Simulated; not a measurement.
K-41 nuclear quadrupole resonance in K₂MgH₈C₂O₁₀

Cell: a computed structure from the Materials Project (it need not be an observed phase), taken as it stands.

```cif
data_K2MgH8C2O10
_symmetry_space_group_name_H-M 'P2_1/c'
_symmetry_Int_Tables_number 14
_cell_length_a 6.9482
_cell_length_b 6.2695
_cell_length_c 12.2589
_cell_angle_alpha 90.000
_cell_angle_beta 113.449
_cell_angle_gamma 90.000
loop_
_atom_site_label
_atom_site_type_symbol
_atom_site_symmetry_multiplicity
_atom_site_Wyckoff_symbol
_atom_site_fract_x
_atom_site_fract_y
_atom_site_fract_z
K K 4 e 0.2334 0.8513 0.8174
Mg Mg 2 c 0.0000 0.5000 0.0000
H7 H 4 e 0.6976 0.1762 0.9231
H8 H 4 e 0.2084 0.1994 0.9784
H9 H 4 e 0.5760 0.3956 0.8866
H10 H 4 e 0.1961 0.3416 0.8622
C C 4 e 0.7434 0.8495 0.8241
O27 O 4 e 0.7101 0.3332 0.9435
O28 O 4 e 0.6688 0.9192 0.9001
O29 O 4 e 0.1109 0.2832 0.9057
O30 O 4 e 0.8780 0.6942 0.8524
O31 O 4 e 0.3176 0.4372 0.7806
```

One atom of each set is listed.

Level of theory: DFT, r2SCAN, plane waves and PAW, scalar-relativistic, 500 eV cutoff, Γ-centred 3×4×2 k-points, Fermi–Dirac smearing 0.02 eV.

K-41: I = 3/2, Q = 73.40 mb (year-2017 value). Static lattice, zero field.

(1) Predict the zero-field K-41 lines of each site.

(2) And for K-39 (I = 3/2, Q = 60.30 mb) on K?

Answers

(1) For I = 3/2 there is one line, ν = (|C_Q|/2)(1 + η²/3)^½.

```json
{"site": "K", "atoms": "4", "V_zz (10²¹ V/m²)": "1.26", "C_Q (MHz)": "2.24", "η": "0.11", "line frequencies (MHz)": "1.12"}
```

(2) C_Q scales with Q to 1.84 MHz, with lines at 0.924 MHz.

The largest force is 0.9 eV/Å, so the atoms aren't at the calculated equilibrium and relaxing them would move these values.

The run took 3.1 min of wall time (3.1 min of CPU time) and 2.1 GiB at its peak, on 1 thread of Arm Neoverse V2 (aarch64; 8 cores open to the job, memory cap 3.0 GiB, no GPU), a shared host with a load of 0.3 a core.
